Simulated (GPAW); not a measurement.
# AlAs (F-43m) in GPAW: further runs

The runs below take AlAs through single point, with PBEsol, PBE.

Program: GPAW 26.7.0. These are calculated values, not measurements. Logs are shortened: lines on timing, memory, paths and dates and some standing lists are left out, and cuts for length are marked. The log counts tension as positive stress, the text compression.

**1. Starting point**

Symmetry: F-43m, No. 216, cubic system. The conventional cell has a = 5.661 Å, b = 5.661 Å, c = 5.661 Å, α = 90.00°, β = 90.00°, γ = 90.00°. As (site symmetry -43m) is surrounded by 4 Al at 2.45 Å. Al (site symmetry -43m) is surrounded by 4 As at 2.45 Å.

**2. Single point, PBEsol**

run.py reads:

```python
from ase import Atoms
from ase.dft.bandgap import bandgap
from ase.io import write
from ase.units import GPa
from gpaw import GPAW, PW, setup_paths

setup_paths.insert(0, '.')

atoms = Atoms(['As', 'Al'],
              cell=[[0.0, 2.8304, 2.8304],
                    [2.8304, 0.0, 2.8304],
                    [2.8304, 2.8304, 0.0]],
              scaled_positions=[[0.75, 0.75, 0.75],
                                [0.0, 0.0, 0.0]],
              pbc=True)

calc = GPAW(mode=PW(500),
            xc='PBEsol',
            kpts={'size': (7, 7, 7), 'gamma': True},
            occupations={'name': 'fermi-dirac', 'width': 0.05},
            nbands=11,
            convergence={'density': 1e-05, 'energy': 1e-05},
            maxiter=80,
            txt='gpaw.txt')
atoms.calc = calc
energy = atoms.get_potential_energy()
forces = atoms.get_forces()
stress = atoms.get_stress()
calc.write('gs.gpw')
write('result.traj', atoms)
print(f'Energy: {energy:.6f} eV')
print('Forces (eV/A):')
print(forces.round(4))
print('Stress (GPa):', (stress / GPa).round(3))
print('Fermi level:', round(calc.get_fermi_level(), 4), 'eV')
print(f'Gap: {bandgap(calc)[0]:.4f} eV, direct: {bandgap(calc, direct=True)[0]:.4f} eV')
```

Potentials or basis: PAW data sets generated in the run's folder for this functional, pw.

Started as:

```bash
> gpaw-setup -f PBEsol Al As
> OMP_NUM_THREADS=1 python run.py
```

gpaw.txt:

```text
__  _  _
 | _ |_)|_||  |
 |__||  | ||/\| - 26.7.0

Input parameters:
  mode=PW(ecut=500.0),
  convergence={'density': 1e-05, 'energy': 1e-05},
  kpts=MonkhorstPack(size=(7, 7, 7), gamma=True),
  maxiter=80,
  nbands=11,
  occupations=Occupations(name='fermi-dirac', width=0.05),
  xc=XC(name='PBEsol')

Diagonalizing LCAO Hamiltonian
Converting LCAO to pw mode

                    As

       Al

Atoms  # Å, Bohr magnetons
|   | symbol |        x |        y |        z |    initial magnetic moments |
|---|--------|----------|----------|----------|-----------------------------|
| 0 |     As | 4.245600 | 4.245600 | 4.245600 | ( 0.0000,  0.0000,  0.0000) |
| 1 |     Al | 0.000000 | 0.000000 | 0.000000 | ( 0.0000,  0.0000,  0.0000) |

Unit cell  # Å
| periodic |        x |        y |        z |  lengths |    angles |
|----------|----------|----------|----------|----------|-----------|
|      yes | 0.000000 | 2.830400 | 2.830400 | 4.002790 | 60.000000 |
|      yes | 2.830400 | 0.000000 | 2.830400 | 4.002790 | 60.000000 |
|      yes | 2.830400 | 2.830400 | 0.000000 | 4.002790 | 60.000000 |

Number of symmetries: 24
Symmetry operations  # r_c * U_cc + t_c -> r_c
|    | kind |            matrix            |
|----|------|------------------------------|
|  0 |  E   |  1, 0, 0,  0, 1, 0,  0, 0, 1 |
|  1 |  σ   |  1, 0, 0,  0, 0, 1,  0, 1, 0 |
|  2 |  σ   |  1, 0,-1,  0, 1,-1,  0, 0,-1 |
|  3 |  C3  |  1, 0,-1,  0, 0,-1,  0, 1,-1 |
|  4 |  C3  |  1,-1, 0,  0,-1, 1,  0,-1, 0 |
|  5 |  σ   |  1,-1, 0,  0,-1, 0,  0,-1, 1 |
|  6 |  σ   |  0, 1, 0,  1, 0, 0,  0, 0, 1 |
|  7 |  C3  |  0, 1, 0,  0, 0, 1,  1, 0, 0 |
|  8 |  C2  |  0, 1,-1,  1, 0,-1,  0, 0,-1 |
|  9 |  S4  |  0, 1,-1,  0, 0,-1,  1, 0,-1 |
| 10 |  C3  |  0, 0, 1,  1, 0, 0,  0, 1, 0 |
| 11 |  σ   |  0, 0, 1,  0, 1, 0,  1, 0, 0 |
| 12 |  S4  |  0, 0,-1,  1, 0,-1,  0, 1,-1 |
| 13 |  C3  |  0, 0,-1,  0, 1,-1,  1, 0,-1 |
| 14 |  S4  |  0,-1, 1,  1,-1, 0,  0,-1, 0 |
| 15 |  C2  |  0,-1, 1,  0,-1, 0,  1,-1, 0 |
| 16 |  C3  |  0,-1, 0,  1,-1, 0,  0,-1, 1 |
| 17 |  S4  |  0,-1, 0,  0,-1, 1,  1,-1, 0 |
| 18 |  S4  | -1, 1, 0, -1, 0, 1, -1, 0, 0 |
| 19 |  C3  | -1, 1, 0, -1, 0, 0, -1, 0, 1 |
| 20 |  C3  | -1, 0, 1, -1, 1, 0, -1, 0, 0 |
| 21 |  S4  | -1, 0, 1, -1, 0, 0, -1, 1, 0 |
| 22 |  σ   | -1, 0, 0, -1, 1, 0, -1, 0, 1 |
| 23 |  C2  | -1, 0, 0, -1, 0, 1, -1, 1, 0 |

BZ-sampling:
  Number of BZ points: 343
  Number of IBZ points: 20

  Monkhorst-Pack size: [7, 7, 7]
  Monkhorst-Pack shift: [0, 0, 0]

K-points  # in reciprocal-cell coordinates
|     |                                coordinates |     weight |
|-----|--------------------------------------------|------------|
|   0 | (  0.00000000,   0.00000000,   0.00000000) | 0.00291545 |
|   1 | (  0.14285714,   0.14285714,   0.00000000) | 0.01749271 |
|   2 | (  0.14285714,   0.14285714,   0.14285714) | 0.02332362 |
|   3 | (  0.28571429,   0.14285714,   0.14285714) | 0.03498542 |
|   4 | (  0.28571429,   0.28571429,   0.00000000) | 0.01749271 |
|   5 | (  0.28571429,   0.28571429,   0.14285714) | 0.06997085 |
|   6 | (  0.28571429,   0.28571429,   0.28571429) | 0.02332362 |
|   7 | (  0.42857143,  -0.28571429,  -0.28571429) | 0.03498542 |
|   8 | (  0.42857143,   0.28571429,  -0.42857143) | 0.13994169 |
|   9 | (  0.42857143,   0.28571429,  -0.28571429) | 0.06997085 |
| ... |                                            |            |
|  19 | (  0.42857143,   0.42857143,   0.42857143) | 0.02332362 |

Plane wave coefficients: 1173
Cutoff: 500.0 eV

Spin-components: 1 (collinear spins)
Bands:           11
Projectors:      10
Spin-degeneracy: 2
Datatype:        complex128

Density:
  Valence electrons: 8.0
  Components: 1
  Grid points: [21 21 21]
  Charge: 0.0  # |e|

Potential:
  Grid points: [21 21 21]

species:
  As:
    name:    Arsenic
    Z:       33.0
    valence: 5
    core:    28
    charge:  0.0  # [|e|]
    compensation charges:
      type: gauss
      rc: 0.33  # [Å]
      lmax: 2
    cutoffs:
      filter: 1.87  # [Å]
      core: 2.96  # [Å]
    projectors
    | kind |    occ | energy [eV] | rcut [Å] |
    |------|--------|-------------|----------|
    |   4s |  2.000 |     -14.495 |    1.058 |
    |   4p |  3.000 |      -5.197 |    1.058 |
    |    s |        |      12.716 |    1.058 |
    |    p |        |      22.014 |    1.058 |
    |    d |        |       0.000 |    1.058 |

    Using partial waves for As as LCAO basis

  Al:
    name:    Aluminium
    Z:       13.0
    valence: 3
    core:    10
    charge:  0.0  # [|e|]
    compensation charges:
      type: gauss
      rc: 0.34  # [Å]
      lmax: 2
    cutoffs:
      filter: 1.91  # [Å]
      core: 2.36  # [Å]
    projectors
    | kind |    occ | energy [eV] | rcut [Å] |
    |------|--------|-------------|----------|
    |   3s |  2.000 |      -7.715 |    1.085 |
    |   3p |  1.000 |      -2.689 |    1.085 |
    |    s |        |      19.497 |    1.085 |
    |    p |        |      24.522 |    1.085 |
    |    d |        |       0.000 |    1.085 |

    Using partial waves for Al as LCAO basis

Reference energy: -68049.570806  # eV

eigensolver:
  PPCG
  Converge bands: occupied
  niter=2

density mixing:
  MSR1-Mixer
  Pratt-step length: 0.05
  Maximum mixing coefficient: 0.75
  Old densities: 10
  SVD Regularization: 0.005
  Good broyden scale: 1.0
  Trust region scale: 1.0
  Backstep threshold: 4.0
  History deletion threshold: 6.0
  Fourier metric: weight=20.0, sigma=0.015

occupation numbers:
  Fermi-Dirac:
    width: 0.0500  # eV

poisson solver:
  ecut: 4000.0  # eV

xc functional:
  name: PBEsol with 2 nearest neighbor stencil

convergence criteria:
- Maximum integral of absolute [dens]ity change: 1e-05 electrons / valence electron
- Maximum [total energy] change in last 3 cyles: 1e-05 eV / valence electron
- Maximum integral of absolute [eigenst]ate change: 4e-08 eV^2 / valence electron
maximum number of iterations: 80

SCF iterations
|iter     | |      energy | eigst |  dens |
|---------|-|-------------|-------|-------|
|iter:   1| |  -10.202250 | -0.45 |       |
|iter:   2| |  -10.175147 | -2.68 | -0.83 |
|iter:   3| |  -10.044455 | -2.09 | -0.86 |
|iter:   4| |  -10.042871 | -3.52 | -1.49 |
|iter:   5| |  -10.042772 | -4.64 | -2.06 |
|iter:   6| |  -10.042771 | -6.17 | -2.87 |
|iter:   7| |  -10.042771c| -7.80c| -3.79 |
|iter:   8| |  -10.042771c| -8.81c| -4.19 |
|iter:   9| |  -10.042771c| -9.52c| -5.34c|

Converged in 9 steps
Energy contributions relative to reference atoms: (reference = -68049.570806)

Energy contributions:
  Kinetic:          19.066902
  Coulomb:         -17.009630
  Zero:             -0.017317
  External:          0.000000
  Xc:              -12.082726
  Entropy:          -0.000000
  Spinorbit:         0.000000
  ----------------------------
  Free energy:     -10.042771
  Extrapolated:    -10.042771

dipole moment: (-6.363134, -6.363134, -6.363134)  # |e|*Ang

Fermi level: 4.921
Eigenvalues  # (at kpt = [0.000, 0.000, 0.000])
| band index |      eig [eV] | occ [0-2] |
|------------|---------------|-----------|
|          0 |        -7.666 |     2.000 |
|          1 |         4.218 |     2.000 |
|          2 |         4.218 |     2.000 |
|          3 |         4.218 |     2.000 |
|          4 |         6.194 |     0.000 |
|          5 |         8.483 |     0.000 |
|          6 |         8.483 |     0.000 |
|          7 |         8.483 |     0.000 |
|          8 |        12.967 |     0.000 |
|          9 |        13.239 |     0.000 |
|         10 |        13.239 |     0.000 |

Gap: 1.433 eV
Transition (v -> c):
  (s=0, k=0, n=3, [0.00, 0.00, 0.00]) -> (s=0, k=16, n=4, [0.43, 0.43, 0.00])
Direct/indirect transitions are different
Direct gap: 1.975 eV
Transition at: (s=0, k=0, n=3, [0.00, 0.00, 0.00])

Forces  # eV/Ang
|        x |        y |        z |
|----------|----------|----------|
| -0.00000 | -0.00000 | -0.00000 |  # As   0
| -0.00000 |  0.00000 | -0.00000 |  # Al   1

Stress tensor  # eV/Ang^3
|         x |         y |         z |
|-----------|-----------|-----------|
| -0.005339 | -0.000000 | -0.000000 |
| -0.000000 | -0.005339 |  0.000000 |
| -0.000000 |  0.000000 | -0.005339 |

# Writing to gs.gpw (mode='')
```

Run time: 9.4 s. Hardware: 1 thread of Arm Neoverse V1, shared host; peak memory 0.13 GiB.

What came out:

| Quantity | Value |
| --- | --- |
| Free energy | -10.0428 eV |
| Pressure | 0.9 GPa |
| Band gap on the k mesh | 1.43 eV, indirect (least direct gap 1.98 eV) |

Caveat: the cutoff is short for stress and forces, so pressures can be off by a GPa or more; an odd mesh through Γ misses points on the zone boundary, where band edges often lie.

**3. Single point, PBE (volume scaled by 1.04)**

run.py reads:

```python
from ase.dft.bandgap import bandgap
from ase.io import read, write
from ase.units import GPa
from gpaw import GPAW, PW

atoms = read('AlAs.cif')

calc = GPAW(mode=PW(500),
            xc='PBE',
            kpts={'size': (7, 7, 7), 'gamma': True},
            occupations={'name': 'fermi-dirac', 'width': 0.05},
            nbands=11,
            convergence={'density': 1e-05, 'energy': 1e-05},
            maxiter=80,
            txt='gpaw.txt')
atoms.calc = calc
energy = atoms.get_potential_energy()
forces = atoms.get_forces()
stress = atoms.get_stress()
calc.write('gs.gpw')
write('result.traj', atoms)
print(f'Energy: {energy:.6f} eV')
print('Forces (eV/A):')
print(forces.round(4))
print('Stress (GPa):', (stress / GPa).round(3))
print('Fermi level:', round(calc.get_fermi_level(), 4), 'eV')
print(f'Gap: {bandgap(calc)[0]:.4f} eV, direct: {bandgap(calc, direct=True)[0]:.4f} eV')
```

AlAs.cif reads:

```cif
data_AlAs
_cell_length_a 4.05546440
_cell_length_b 4.05546440
_cell_length_c 4.05546440
_cell_angle_alpha 60.00000000
_cell_angle_beta 60.00000000
_cell_angle_gamma 60.00000000
_space_group_name_H-M_alt 'P1'
_space_group_name_Hall 'P 1'
_space_group_IT_number 1
loop_
_space_group_symop_operation_xyz
'x,y,z'
loop_
_atom_site_label
_atom_site_type_symbol
_atom_site_symmetry_multiplicity
_atom_site_Wyckoff_symbol
_atom_site_fract_x
_atom_site_fract_y
_atom_site_fract_z
_atom_site_occupancy
As1 As 1 a 0.7500000000 0.7500000000 0.7500000000 1
Al1 Al 1 a 0.0000000000 0.0000000000 0.0000000000 1
```

Potentials or basis: GPAW PAW data sets (gpaw-data 1.2.1), pw.

Started as:

```bash
> OMP_NUM_THREADS=1 python run.py
```

gpaw.txt:

```text
__  _  _
 | _ |_)|_||  |
 |__||  | ||/\| - 26.7.0

Input parameters:
  mode=PW(ecut=500.0),
  convergence={'density': 1e-05, 'energy': 1e-05},
  kpts=MonkhorstPack(size=(7, 7, 7), gamma=True),
  maxiter=80,
  nbands=11,
  occupations=Occupations(name='fermi-dirac', width=0.05),
  xc=XC(name='PBE')

Diagonalizing LCAO Hamiltonian
Converting LCAO to pw mode

                         As

       Al

Atoms  # Å, Bohr magnetons
|   | symbol |        x |        y |        z |    initial magnetic moments |
|---|--------|----------|----------|----------|-----------------------------|
| 0 |     As | 6.083197 | 3.512135 | 2.483455 | ( 0.0000,  0.0000,  0.0000) |
| 1 |     Al | 0.000000 | 0.000000 | 0.000000 | ( 0.0000,  0.0000,  0.0000) |

Unit cell  # Å
| periodic |        x |        y |        z |  lengths |    angles |
|----------|----------|----------|----------|----------|-----------|
|      yes | 4.055464 | 0.000000 | 0.000000 | 4.055464 | 60.000000 |
|      yes | 2.027732 | 3.512135 | 0.000000 | 4.055464 | 60.000000 |
|      yes | 2.027732 | 1.170712 | 3.311273 | 4.055464 | 60.000000 |

Number of symmetries: 24
Symmetry operations  # r_c * U_cc + t_c -> r_c
|    | kind |            matrix            |
|----|------|------------------------------|
|  0 |  E   |  1, 0, 0,  0, 1, 0,  0, 0, 1 |
|  1 |  σ   |  1, 0, 0,  0, 0, 1,  0, 1, 0 |
|  2 |  σ   |  1, 0,-1,  0, 1,-1,  0, 0,-1 |
|  3 |  C3  |  1, 0,-1,  0, 0,-1,  0, 1,-1 |
|  4 |  C3  |  1,-1, 0,  0,-1, 1,  0,-1, 0 |
|  5 |  σ   |  1,-1, 0,  0,-1, 0,  0,-1, 1 |
|  6 |  σ   |  0, 1, 0,  1, 0, 0,  0, 0, 1 |
|  7 |  C3  |  0, 1, 0,  0, 0, 1,  1, 0, 0 |
|  8 |  C2  |  0, 1,-1,  1, 0,-1,  0, 0,-1 |
|  9 |  S4  |  0, 1,-1,  0, 0,-1,  1, 0,-1 |
| 10 |  C3  |  0, 0, 1,  1, 0, 0,  0, 1, 0 |
| 11 |  σ   |  0, 0, 1,  0, 1, 0,  1, 0, 0 |
| 12 |  S4  |  0, 0,-1,  1, 0,-1,  0, 1,-1 |
| 13 |  C3  |  0, 0,-1,  0, 1,-1,  1, 0,-1 |
| 14 |  S4  |  0,-1, 1,  1,-1, 0,  0,-1, 0 |
| 15 |  C2  |  0,-1, 1,  0,-1, 0,  1,-1, 0 |
| 16 |  C3  |  0,-1, 0,  1,-1, 0,  0,-1, 1 |
| 17 |  S4  |  0,-1, 0,  0,-1, 1,  1,-1, 0 |
| 18 |  S4  | -1, 1, 0, -1, 0, 1, -1, 0, 0 |
| 19 |  C3  | -1, 1, 0, -1, 0, 0, -1, 0, 1 |
| 20 |  C3  | -1, 0, 1, -1, 1, 0, -1, 0, 0 |
| 21 |  S4  | -1, 0, 1, -1, 0, 0, -1, 1, 0 |
| 22 |  σ   | -1, 0, 0, -1, 1, 0, -1, 0, 1 |
| 23 |  C2  | -1, 0, 0, -1, 0, 1, -1, 1, 0 |

BZ-sampling:
  Number of BZ points: 343
  Number of IBZ points: 20

[... 70 lines left out ...]
      rc: 0.34  # [Å]
      lmax: 2
    cutoffs:
      filter: 1.91  # [Å]
      core: 2.36  # [Å]
    projectors
    | kind |    occ | energy [eV] | rcut [Å] |
    |------|--------|-------------|----------|
    |   3s |  2.000 |      -7.753 |    1.085 |
    |   3p |  1.000 |      -2.712 |    1.085 |
    |    s |        |      19.459 |    1.085 |
    |    p |        |      24.499 |    1.085 |
    |    d |        |       0.000 |    1.085 |

    Using partial waves for Al as LCAO basis

Reference energy: -68106.396865  # eV

eigensolver:
  PPCG
  Converge bands: occupied
  niter=2

density mixing:
  MSR1-Mixer
  Pratt-step length: 0.05
  Maximum mixing coefficient: 0.75
  Old densities: 10
  SVD Regularization: 0.005
  Good broyden scale: 1.0
  Trust region scale: 1.0
  Backstep threshold: 4.0
  History deletion threshold: 6.0
  Fourier metric: weight=20.0, sigma=0.015

occupation numbers:
  Fermi-Dirac:
    width: 0.0500  # eV

poisson solver:
  ecut: 4000.0  # eV

xc functional:
  name: PBE with 2 nearest neighbor stencil

convergence criteria:
- Maximum integral of absolute [dens]ity change: 1e-05 electrons / valence electron
- Maximum [total energy] change in last 3 cyles: 1e-05 eV / valence electron
- Maximum integral of absolute [eigenst]ate change: 4e-08 eV^2 / valence electron
maximum number of iterations: 80

SCF iterations
|iter     | |      energy | eigst |  dens |
|---------|-|-------------|-------|-------|
|iter:   1| |   -9.486906 | -0.45 |       |
|iter:   2| |   -9.463120 | -2.66 | -0.83 |
|iter:   3| |   -9.363438 | -2.10 | -0.86 |
|iter:   4| |   -9.364322 | -3.58 | -1.47 |
|iter:   5| |   -9.364414 | -4.58 | -2.02 |
|iter:   6| |   -9.364428 | -6.12 | -2.85 |
|iter:   7| |   -9.364429c| -7.65c| -3.73 |
|iter:   8| |   -9.364429c| -8.53c| -4.17 |
|iter:   9| |   -9.364429c| -8.97c| -5.19c|

Converged in 9 steps
Energy contributions relative to reference atoms: (reference = -68106.396865)

Energy contributions:
  Kinetic:          15.559743
  Coulomb:         -14.050767
  Zero:             -0.011797
  External:          0.000000
  Xc:              -10.861609
  Entropy:          -0.000000
  Spinorbit:         0.000000
  ----------------------------
  Free energy:      -9.364429
  Extrapolated:     -9.364429

dipole moment: (-9.258081, -5.345156, -3.779596)  # |e|*Ang

Fermi level: 4.753
Eigenvalues  # (at kpt = [0.000, 0.000, 0.000])
| band index |      eig [eV] | occ [0-2] |
|------------|---------------|-----------|
|          0 |        -7.678 |     2.000 |
|          1 |         3.968 |     2.000 |
|          2 |         3.968 |     2.000 |
|          3 |         3.968 |     2.000 |
|          4 |         5.723 |     0.000 |
|          5 |         8.193 |     0.000 |
|          6 |         8.193 |     0.000 |
|          7 |         8.193 |     0.000 |
|          8 |        12.666 |     0.000 |
|          9 |        12.925 |     0.000 |
|         10 |        12.925 |     0.000 |

Gap: 1.599 eV
Transition (v -> c):
  (s=0, k=0, n=3, [0.00, 0.00, 0.00]) -> (s=0, k=16, n=4, [0.43, 0.43, 0.00])
Direct/indirect transitions are different
Direct gap: 1.755 eV
Transition at: (s=0, k=0, n=3, [0.00, 0.00, 0.00])

Forces  # eV/Ang
|        x |        y |        z |
|----------|----------|----------|
|  0.00000 |  0.00000 |  0.00000 |  # As   0
| -0.00000 | -0.00000 | -0.00000 |  # Al   1

Stress tensor  # eV/Ang^3
|         x |         y |         z |
|-----------|-----------|-----------|
| -0.000156 | -0.000000 |  0.000000 |
| -0.000000 | -0.000156 | -0.000000 |
|  0.000000 | -0.000000 | -0.000156 |

# Writing to gs.gpw (mode='')
```

stdout:

```text
Energy: -9.364429 eV
Forces (eV/A):
[[ 0.  0.  0.]
 [-0. -0. -0.]]
Stress (GPa): [-0.025 -0.025 -0.025 -0.     0.    -0.   ]
Fermi level: 4.7526 eV
Gap: 1.5995 eV, direct: 1.7553 eV
```

Run time: 7.3 s. Hardware: 1 thread of Arm Neoverse V1, shared host; peak memory 0.13 GiB.

Results:

```
Free energy            : -9.3644 eV
Pressure               : 0.0 GPa
Band gap on the k mesh : 1.60 eV, indirect (least direct gap 1.76 eV)
```

Caveat: the cutoff is short for stress and forces, so pressures can be off by a GPa or more; an odd mesh through Γ misses points on the zone boundary, where band edges often lie.
